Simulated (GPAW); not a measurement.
# TiPd (Pm-3m) in GPAW: a series of runs, part 3 of 3

GPAW 26.7.0.

## Step 6: Relaxation of cell and atoms, PBEsol+D4

run.py reads:

```python
from ase import Atoms
from ase.calculators.mixing import SumCalculator
from ase.filters import FrechetCellFilter
from ase.io import write
from ase.optimize import BFGS
from dftd4.ase import DFTD4
from gpaw import GPAW, PW, setup_paths

setup_paths.insert(0, '.')

atoms = Atoms(['Pd', 'Ti'],
              cell=[[3.18, 0.0, 0.0],
                    [0.0, 3.18, 0.0],
                    [0.0, 0.0, 3.18]],
              scaled_positions=[[0.0, 0.0, 0.0],
                                [0.5, 0.5, 0.5]],
              pbc=True)

calc = GPAW(mode=PW(600),
            xc='PBEsol',
            kpts={'size': (8, 8, 8), 'gamma': True},
            occupations={'name': 'fermi-dirac', 'width': 0.05},
            nbands=27,
            convergence={'density': 1e-05, 'forces': 0.0001},
            maxiter=150,
            txt='gpaw.txt')
atoms.calc = SumCalculator([calc, DFTD4(method='pbesol')])
opt = BFGS(FrechetCellFilter(atoms), trajectory='relax.traj', logfile='-')
done = opt.run(fmax=0.02, steps=60)
calc.write('gs.gpw')
write('result.traj', atoms)
print('Converged:', done)
print('Cell:', atoms.cell.cellpar().round(4))
print('Volume:', round(atoms.get_volume(), 4))
print(atoms.get_scaled_positions().round(5))
```

Potentials or basis: PAW data sets generated in the run's folder for this functional, pw.

Launch:

```console
$ gpaw-setup -f PBEsol Pd Ti
$ OMP_NUM_THREADS=1 python run.py
```

gpaw.txt:

```text
__  _  _
 | _ |_)|_||  |
 |__||  | ||/\| - 26.7.0

Input parameters:
  mode=PW(ecut=600.0),
  convergence={'density': 1e-05, 'forces': 0.0001},
  kpts=MonkhorstPack(size=(8, 8, 8), gamma=True),
  maxiter=150,
  nbands=27,
  occupations=Occupations(name='fermi-dirac', width=0.05),
  xc=XC(name='PBEsol')

Diagonalizing LCAO Hamiltonian
Converting LCAO to pw mode
   .-------.
  /|       |
 * |       |
 | |  Ti   |
 | .-------.
 |/       /
 Pd------*

Atoms  # Å, Bohr magnetons
|   | symbol |        x |        y |        z |    initial magnetic moments |
|---|--------|----------|----------|----------|-----------------------------|
| 0 |     Pd | 0.000000 | 0.000000 | 0.000000 | ( 0.0000,  0.0000,  0.0000) |
| 1 |     Ti | 1.590000 | 1.590000 | 1.590000 | ( 0.0000,  0.0000,  0.0000) |

Unit cell  # Å
| periodic |        x |        y |        z |  lengths |    angles |
|----------|----------|----------|----------|----------|-----------|
|      yes | 3.180000 | 0.000000 | 0.000000 | 3.180000 | 90.000000 |
|      yes | 0.000000 | 3.180000 | 0.000000 | 3.180000 | 90.000000 |
|      yes | 0.000000 | 0.000000 | 3.180000 | 3.180000 | 90.000000 |

Number of symmetries: 48
Symmetry operations  # r_c * U_cc + t_c -> r_c
|    | kind |            matrix            |
|----|------|------------------------------|
|  0 |  E   |  1, 0, 0,  0, 1, 0,  0, 0, 1 |
|  1 |  σ   |  1, 0, 0,  0, 1, 0,  0, 0,-1 |
|  2 |  σ   |  1, 0, 0,  0, 0, 1,  0, 1, 0 |
|  3 |  C4  |  1, 0, 0,  0, 0, 1,  0,-1, 0 |
|  4 |  C4  |  1, 0, 0,  0, 0,-1,  0, 1, 0 |
|  5 |  σ   |  1, 0, 0,  0, 0,-1,  0,-1, 0 |
|  6 |  σ   |  1, 0, 0,  0,-1, 0,  0, 0, 1 |
|  7 |  C2  |  1, 0, 0,  0,-1, 0,  0, 0,-1 |
|  8 |  σ   |  0, 1, 0,  1, 0, 0,  0, 0, 1 |
[... 253 lines left out ...]
       Pd

Atoms  # Å, Bohr magnetons
|   | symbol |         x |         y |         z |    initial magnetic moments |
|---|--------|-----------|-----------|-----------|-----------------------------|
| 0 |     Pd | -0.000000 | -0.000000 | -0.000000 | ( 0.0000,  0.0000,  0.0000) |
| 1 |     Ti |  1.580291 |  1.580291 |  1.580291 | ( 0.0000,  0.0000,  0.0000) |

Unit cell  # Å
| periodic |         x |         y |         z |  lengths |    angles |
|----------|-----------|-----------|-----------|----------|-----------|
|      yes |  3.160582 | -0.000000 | -0.000000 | 3.160582 | 90.000000 |
|      yes | -0.000000 |  3.160582 | -0.000000 | 3.160582 | 90.000000 |
|      yes | -0.000000 | -0.000000 |  3.160582 | 3.160582 | 90.000000 |

Number of symmetries: 48
[... 474 lines left out ...]
|iter:   8| |  -12.708392c| -6.52 | -3.91 |      |
|iter:   9| |  -12.708392c| -8.28c| -4.89 |      |
|iter:  10| |  -12.708391c| -8.13c| -5.34c|      |
|iter:  11| |  -12.708391c| -9.06c| -6.39c|-25.21c|

Converged in 11 steps
Energy contributions relative to reference atoms: (reference = -160358.347833)
[... 40 lines left out ...]
No gap
No difference between direct/indirect transitions

Stress tensor  # eV/Ang^3
|         x |         y |         z |
|-----------|-----------|-----------|
| -0.015068 |  0.000000 | -0.000000 |
|  0.000000 | -0.015068 |  0.000000 |
| -0.000000 |  0.000000 | -0.015068 |

Forces  # eV/Ang
|       x |       y |       z |
|---------|---------|---------|
| 0.00000 | 0.00000 | 0.00000 |  # Pd   0
| 0.00000 | 0.00000 | 0.00000 |  # Ti   1

Interpolating wave functions to new cell

            Ti

       Pd

Atoms  # Å, Bohr magnetons
|   | symbol |        x |         y |         z |    initial magnetic moments |
|---|--------|----------|-----------|-----------|-----------------------------|
| 0 |     Pd | 0.000000 | -0.000000 | -0.000000 | ( 0.0000,  0.0000,  0.0000) |
| 1 |     Ti | 1.561311 |  1.561311 |  1.561311 | ( 0.0000,  0.0000,  0.0000) |

Unit cell  # Å
| periodic |         x |         y |        z |  lengths |    angles |
|----------|-----------|-----------|----------|----------|-----------|
|      yes |  3.122622 | -0.000000 | 0.000000 | 3.122622 | 90.000000 |
|      yes | -0.000000 |  3.122622 | 0.000000 | 3.122622 | 90.000000 |
|      yes | -0.000000 |  0.000000 | 3.122622 | 3.122622 | 90.000000 |

Number of symmetries: 48
Symmetry operations  # r_c * U_cc + t_c -> r_c
|    | kind |            matrix            |
|----|------|------------------------------|
|  0 |  E   |  1, 0, 0,  0, 1, 0,  0, 0, 1 |
|  1 |  σ   |  1, 0, 0,  0, 1, 0,  0, 0,-1 |
|  2 |  σ   |  1, 0, 0,  0, 0, 1,  0, 1, 0 |
|  3 |  C4  |  1, 0, 0,  0, 0, 1,  0,-1, 0 |
|  4 |  C4  |  1, 0, 0,  0, 0,-1,  0, 1, 0 |
|  5 |  σ   |  1, 0, 0,  0, 0,-1,  0,-1, 0 |
|  6 |  σ   |  1, 0, 0,  0,-1, 0,  0, 0, 1 |
|  7 |  C2  |  1, 0, 0,  0,-1, 0,  0, 0,-1 |
|  8 |  σ   |  0, 1, 0,  1, 0, 0,  0, 0, 1 |
[... 174 lines left out ...]
SCF iterations
|iter     | |      energy | eigst |  dens |force |
|---------|-|-------------|-------|-------|------|
|iter:   1| |  -12.710436 | -2.87 |       |      |
|iter:   2| |  -12.710218 | -5.45 | -2.72 |      |
|iter:   3| |  -12.709873c| -4.92 | -2.80 |      |
|iter:   4| |  -12.709840c| -5.69 | -3.30 |      |
|iter:   5| |  -12.709858c| -6.90 | -3.74 |      |
|iter:   6| |  -12.709863c| -6.41 | -3.94 |      |
|iter:   7| |  -12.709864c| -7.78c| -4.83 |      |
|iter:   8| |  -12.709865c| -7.89c| -5.07c|      |
|iter:   9| |  -12.709865c| -8.55c| -6.09c|-24.82c|

Converged in 9 steps
Energy contributions relative to reference atoms: (reference = -160358.347833)
[... 40 lines left out ...]
No gap
No difference between direct/indirect transitions

Stress tensor  # eV/Ang^3
|         x |         y |         z |
|-----------|-----------|-----------|
| -0.011845 |  0.000000 | -0.000000 |
|  0.000000 | -0.011845 |  0.000000 |
| -0.000000 |  0.000000 | -0.011845 |

Forces  # eV/Ang
|        x |        y |        z |
|----------|----------|----------|
|  0.00000 |  0.00000 | -0.00000 |  # Pd   0
| -0.00000 | -0.00000 |  0.00000 |  # Ti   1

# Writing to gs.gpw (mode='')
```

stdout:

```text
Step          Energy          fmax
BFGS:    0      -13.060684        0.857519
BFGS:    1      -13.085561        0.583353
BFGS:    2      -13.103106        0.045844
BFGS:    3      -13.103554        0.002166
Converged: True
Cell: [ 3.1226  3.1226  3.1226 90.     90.     90.    ]
Volume: 30.448
[[0.  0.  0. ]
 [0.5 0.5 0.5]]
```

It took 2.3 min on 1 thread of Arm Neoverse N1, shared host; peak memory 0.23 GiB.

What came out:

* Free energy: -13.1178 eV
* Relaxed volume: 15.22 Å³/atom
* Relaxed cell: a = 3.123 Å, b = 3.123 Å, c = 3.123 Å, α = 90.00°, β = 90.00°, γ = 90.00°
* Space group after relaxing (to 0.05 Å): Pm-3m (No. 221)
* Energy gained by relaxing: 21.4 meV/atom
* Ionic steps: 4
* Pressure after relaxing: 0.0 GPa
* Band gap on the k mesh: none (metal or under the smearing width)
* Dispersion energy per atom: -0.197 eV

The path:
```csv
step,energy change (eV),largest force (eV/Å),pressure (GPa),volume (Å³)
1,0.0000,0.0000,-8.54,32.16
2,-0.0249,0.0000,-5.92,31.57
3,-0.0424,0.0000,0.48,30.36
4,-0.0429,0.0000,-0.02,30.45
```

Final structure:
```
CELL_PARAMETERS angstrom
3.12262 0.00000 0.00000
0.00000 3.12262 0.00000
0.00000 0.00000 3.12262
ATOMIC_POSITIONS crystal
Pd 0.00000 0.00000 0.00000
Ti 0.50000 0.50000 0.50000
```

Caveat: the real-space grid changes only in steps as the cell moves; pairwise dispersion overbinds metals, which lowers pressure and volume.

## Step 7: The runs side by side

```tsv
level	gap on the mesh (eV)	pressure (GPa)	relaxed volume (Å³/atom)
PBEsol	none	0.0	15.39
PBEsol+D3	none	-0.1	14.93
PBEsol+D3(BJ)	none	-0.1	14.82
PBEsol+D3(BJ)+ATM	none	-0.1	14.97
PBEsol+D4	none	0.0	15.22
```

Alike in all rows: task relaxation of cell and atoms; potentials or basis PAW data sets generated in the run's folder for this functional, pw; no spin polarisation; cell relaxed; k mesh 8 × 8 × 8; cutoff (eV) 600; smearing fermi-dirac 0.05 eV.

Caveats: the real-space grid changes only in steps as the cell moves; pairwise dispersion overbinds metals, which lowers pressure and volume (some runs).

Absolute energies hang on the potentials; compare differences alone.
